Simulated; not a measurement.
## ScBRh₃: computed properties

These are results of an electronic-structure code, DFT PBE, scalar-relativistic, plane waves, PAW, not measurements.

Plane waves to 420 eV, a k mesh through Γ of 10×10×10 on the computed 5-atom cell and Gaussian smearing (0.10 eV); no spin polarisation.

The structure is relaxed at this level of theory with its symmetry kept. Whether it is the stable form of this composition wasn't checked.

Space group Pm-3m (No. 221). a = 4.118 Å, b = 4.118 Å, c = 4.118 Å, α = 90.00°, β = 90.00°, γ = 90.00°
```json
{"atom": "Sc", "site": "1a", "symmetry": "m-3m", "x": "0.0000", "y": "0.0000", "z": "0.0000"}
{"atom": "B", "site": "1b", "symmetry": "m-3m", "x": "0.5000", "y": "0.5000", "z": "0.5000"}
{"atom": "Rh", "site": "3c", "symmetry": "4/mm.m", "x": "0.0000", "y": "0.5000", "z": "0.5000"}
```

| Property | Result |
| --- | --- |
| Space group | Pm-3m (No. 221) |
| Volume per atom | 94.2 bohr³ |
| Formation energy from the elements' standard states (uncorrected) | -0.758 eV/atom |
| Kohn–Sham band gap | none (metal) |
| Density of states at the Fermi level | 3.85 states/eV per cell |
| Löwdin character within 0.5 eV of the Fermi level | Rh 4d 91 % |
| Bader charges (e) | Sc (1 in the cell) 1.61, B (1 in the cell) -0.03, Rh (3 in the cell) -0.53 |

Timing: 4 timed runs behind this took 0.82 to 75 s of wall time each, on 1 to 8 threads of AMD EPYC 7R43 (Zen 3), where recorded. For example: PBE single point, 75 s on one thread. Launch command of the longest: `dft run input.yaml --threads 1 --pin off --max-ram 2560MiB --backend cpu --events-out ev --progress --plain --runs-dir out`. Some hosts were shared, and the program was a development build.
